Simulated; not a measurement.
A run of the program:

File input.yaml:

```yaml
crystal:
  lattice:
    - [3.20775807, 0.0, 0.0]
    - [0.0, 3.20775807, 0.0]
    - [0.0, 0.0, 3.20775807]
  atoms:
    - { symbol: Au, position: [0.0, 0.0, 0.0] }
    - { symbol: Mn, position: [0.5, 0.5, 0.5], spin: 4.0 }
kpoints:
  mp_grid: { grid: [8, 8, 8] }
scf:
  occupations: { method: gaussian, width: 0.05 }
hamiltonian:
  xc: rpbe
  pseudopotentials: { kind: all_electron, lapw: { basis_error: 0.001 } }
magnetization:
  spin_polarized: true
output:
  forces: true
  stress: true
  eigenvalues: true
```

Potentials or basis: all-electron LAPW, scalar-relativistic.

Run with:

```console
$ dft run input.yaml --threads 2 --pin off --max-ram 6144MiB --backend cpu --events-out ev --progress --plain --runs-dir out
```

Hardware: 2 threads of Intel(R) Xeon(R) Processor @ 2.50GHz (Skylake/Cascade Lake), on a shared host.

Task: Estimate the wall time of this run.

Result: Run time: 54 s on 2 threads of Intel(R) Xeon(R) Processor @ 2.50GHz (Skylake/Cascade Lake), on a shared host, peak memory 0.51 GiB. Counts: scf iterations 11, plane waves 305, k points 35, bands 38.
